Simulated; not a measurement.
Two runs on TeRh

The cell comes from COD entry 9008916, which wasn't checked; take it as a given geometry.

First run: DFT, PBE, all-electron LAPW, scalar-relativistic.

Command: `dft run input.yaml --threads 1 --pin off --max-ram 4096MiB --backend cpu --events-out ev --progress --plain --runs-dir out` The run took 120 s on 1 thread of Arm Neoverse V2, on a shared host, peak memory 0.76 GiB.

```yaml
crystal:
  lattice:
    - [3.9899994106, 0.0, 0.0]
    - [-1.9949997053, 3.4554408507, 0.0]
    - [0.0, 0.0, 5.66]
  atoms:
    - { symbol: Te, position: [0.3333333333, 0.6666666667, 0.25] }
    - { symbol: Te, position: [0.6666666667, 0.3333333333, 0.75] }
    - { symbol: Rh, position: [0.0, 0.0, 0.0] }
    - { symbol: Rh, position: [0.0, 0.0, 0.5] }
kpoints:
  mp_grid: { grid: [10, 10, 6] }
  band_path:
    path:
      - [0.0, 0.0, 0.0]
      - [0.5, 0.0, 0.0]
      - [0.3333333333, 0.3333333333, 0.0]
      - [0.0, 0.0, 0.0]
      - [0.0, 0.0, 0.5]
      - [0.5, 0.0, 0.5]
      - [0.3333333333, 0.3333333333, 0.5]
      - [0.0, 0.0, 0.5]
      - [0.5, 0.0, 0.5]
    npoints: 14
scf:
  occupations: { method: fermi_dirac, width: 0.05 }
hamiltonian:
  xc: pbe
  pseudopotentials: { kind: all_electron, lapw: { basis_error: 0.001 } }
output:
  forces: true
  stress: true
  eigenvalues: true
  populations: true
  dos: { projected: true, de: 0.2, e_range: [-14, 8] }
```

Result: converged; pressure 5.84 GPa; no gap on the k mesh; 7 SCF iterations.

Spin–orbit coupling is left out, though it moves levels of the heavy atoms by tenths of an eV or more.

A second input differs as follows:

```diff
@@ -5,5 +5,5 @@
     - [0.0, 0.0, 5.66]
   atoms:
-    - { symbol: Te, position: [0.3333333333, 0.6666666667, 0.25] }
+    - { symbol: Te, position: [0.3333333333, 0.6666666667, 0.25], spin: 2.0 }
     - { symbol: Te, position: [0.6666666667, 0.3333333333, 0.75] }
     - { symbol: Rh, position: [0.0, 0.0, 0.0] }
@@ -25,4 +25,5 @@
 scf:
   occupations: { method: fermi_dirac, width: 0.05 }
+  max_iter: 50
 hamiltonian:
   xc: pbe
@@ -33,4 +34,3 @@
   eigenvalues: true
   populations: true
-  dos: { projected: true, de: 0.2, e_range: [-14, 8] }
```

Task: What is wrong with it, and what does the program do?

Result: The fault is a moment without spin polarisation. The run refused before any iteration. The log ends:
```
Error: inconsistent input (magnetization.spin_polarized): false but per-atom `spin:`, `per_species`, `initial_magnetization`, `magnetic_field`, or `spin_locking` is set
```
